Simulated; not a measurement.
## MoS2: the effect of functional

The system is MoS2.

```
Mo S
1.0
     1.56940    0.90609    6.10872
    -1.56940    0.90609    6.10872
     0.00000   -1.81218    6.10872
Mo S
1 2
Direct
  0.00000 0.00000 0.00000
  0.41700 0.41700 0.41700
  0.25000 0.25000 0.25000
```

Measurements of this composition are mostly on another form, of space group No. 194.

The cell isn't the ideal one: volume scaled by 0.98.

Alike in all runs:

```yaml
Program: an electronic-structure code
Task: single point
Potentials_or_basis: all-electron LAPW, scalar-relativistic
Cutoff: 249 eV (chosen from the basis error)
Basis_error_allowed: 0.002 eV/atom
k_mesh: 10 × 10 × 10
Occupations: fermi-dirac, width 0.05 eV
Spin: no spin polarisation
```

```tsv
functional	gap on the mesh (eV)	pressure (GPa)	largest force (eV/Å)
LDA	0.86	0.8	0.44
PBEsol	0.89	3.7	0.62
r2SCAN	?	?	?
```

**Question.** What does the run with functional r2SCAN give?

**Answer.** gap on the mesh 1.05 eV; pressure 7.7 GPa; largest force 0.73 eV/Å.

A k mesh can miss the band edges.

Wall times with 3 atoms in the input: PBEsol single point, 46 s; LDA single point, 48 s; r2SCAN single point, 49 s. They ran on 2 threads of Arm Neoverse V1. Each time covers all that its run computed. The hosts were shared, and the program was a development build.
